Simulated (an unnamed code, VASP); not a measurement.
One calculation of RbH, two programs

```
Rb H
1.0
     0.00000    3.02219    3.02219
     3.02219    0.00000    3.02219
     3.02219    3.02219    0.00000
Rb H
1 1
Cartesian
  0.0000 0.0000 0.0000
  3.0222 3.0222 3.0222
```

Alike in both runs: functional PBE; k mesh 8 × 8 × 8; occupations gaussian, width 0.02 eV; no spin polarisation.

The unnamed code relaxed the structure, and its values are those at the end. VASP's run is a single point on that final structure, the one shown.

|  | VASP | unnamed code |
| --- | --- | --- |
| version | VASP 6.6.1 | unnamed code |
| potentials or method | VASP PAW PBE potentials, release 64 (Rb_sv, H) | scalar-relativistic, plane waves, PAW |
| plane-wave cutoff (eV) | 520 | 420 |
| valence electrons in the cell | 10 | 10 |

```csv
,VASP,unnamed code,unnamed code less VASP
gap on the k mesh at the Fermi level (eV),2.92,2.92,+0.003
least direct gap on the mesh (eV),2.92,2.92,+0.003
pressure (GPa),0.0,0.0,+0.01
```

A k mesh can miss the band edges. Expect the measured gap to be larger: semilocal functionals such as PBE lack the derivative discontinuity.

Time and hardware:

|  | unnamed code | VASP |
| --- | --- | --- |
| wall time | 3.6 s | not given |
| run on | 1 thread | 1 core |
| processor | Arm Neoverse V1 | Intel Xeon 6975P-C (Granite Rapids) |
| launch command | `dft run input.yaml --threads 1 --pin off --max-ram 2560MiB --backend cpu --events-out ev --progress --plain --runs-dir out` | `mpirun -np 1 vasp_std > vasp.out` |

Each time is that of a single run on a host shared with other jobs, which can slow it. The unnamed code's time covers its whole relaxation, of 3 steps. The unnamed code was a development build.
